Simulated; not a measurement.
Cell and atoms are relaxed with the symmetry kept. Start:

```xyz
4
Lattice="0.0000 5.8484 5.8484 5.8484 0.0000 5.8484 5.8484 5.8484 0.0000" Properties=species:S:1:pos:R:3 pbc="T T T"
Cs    0.0000    0.0000    0.0000
Rb    2.9242    2.9242    2.9242
Rb    8.7726    8.7726    8.7726
Rb    5.8484    5.8484    5.8484
```

All numbers below come from DFT PBE, scalar-relativistic, plane waves, PAW.

Cutoff 420 eV; k points 6×6×6 on the computed 4-atom cell (Γ-centred); Gaussian smearing, width 0.10 eV; no spin polarisation.

What does it relax to?

The volume drops by 3.46 Å³/atom to 96.56 Å³/atom, and the energy falls by 0.9 meV/atom. Final structure:
```
Cs Rb
1.0
     0.00000    5.78021    5.78021
     5.78021    0.00000    5.78021
     5.78021    5.78021    0.00000
Cs Rb
1 3
Direct
  0.00000 0.00000 0.00000
  0.25000 0.25000 0.25000
  0.75000 0.75000 0.75000
  0.50000 0.50000 0.50000
```

Cost: a run of the PBE cell relaxation behind this (4 atoms in its input) took 20 s (wall time) on one thread of Intel Xeon 6975P-C (Granite Rapids). The host was shared with other jobs. The program was a development build.
